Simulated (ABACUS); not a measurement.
## SnSb: equation of state with PBE

The system is SnSb.

```
Sb Sn
1.0
     0.00000    3.06500    3.06500
     3.06500    0.00000    3.06500
     3.06500    3.06500    0.00000
Sb Sn
1 1
Direct
  0.50000 0.50000 0.50000
  0.00000 0.00000 0.00000
```

Measurements of this composition are mostly on another form, of space group No. 166.

```
Program                                       : ABACUS 3.10.1
Task                                          : equation of state
Functional                                    : PBE
Potentials or basis                           : PseudoDojo NC SR 0.4.1 PBE standard
Cutoff                                        : 1102 eV
Density cutoff                                : 4408 eV
Basis                                         : plane waves
k mesh                                        : 8 × 8 × 8
Occupations                                   : fermi-dirac, width 0.05 eV
Spin                                          : no spin polarisation
Radial cutoff of the potentials (pseudo_rcut) : 10 bohr
SCF threshold on the density                  : 1e-08
Max SCF steps                                 : 100
Eigensolver                                   : dav
Mixing                                        : broyden
Mixing share                                  : 0.7
Symmetry key                                  : 1
Bands                                         : 19
```

The equilibrium volume is 29.68 Å³/atom and the bulk modulus is 50 GPa. The pressure derivative of the bulk modulus is 5.1.

Energy against volume, from the lowest point:
```tsv
volume (Å³/atom)	energy (meV/atom)
27.066	42.93
27.642	24.84
28.217	12.08
28.793	4.03
29.369	0.16
29.945	0.00
30.521	3.15
```

All runs of the series together: 63 s on 4 threads of Intel(R) Xeon(R) Platinum 8488C (Sapphire Rapids) (shared host).

The run has no spin-orbit coupling, so splittings on Sb are missing. PBE usually gives volumes a little too large and moduli too small.
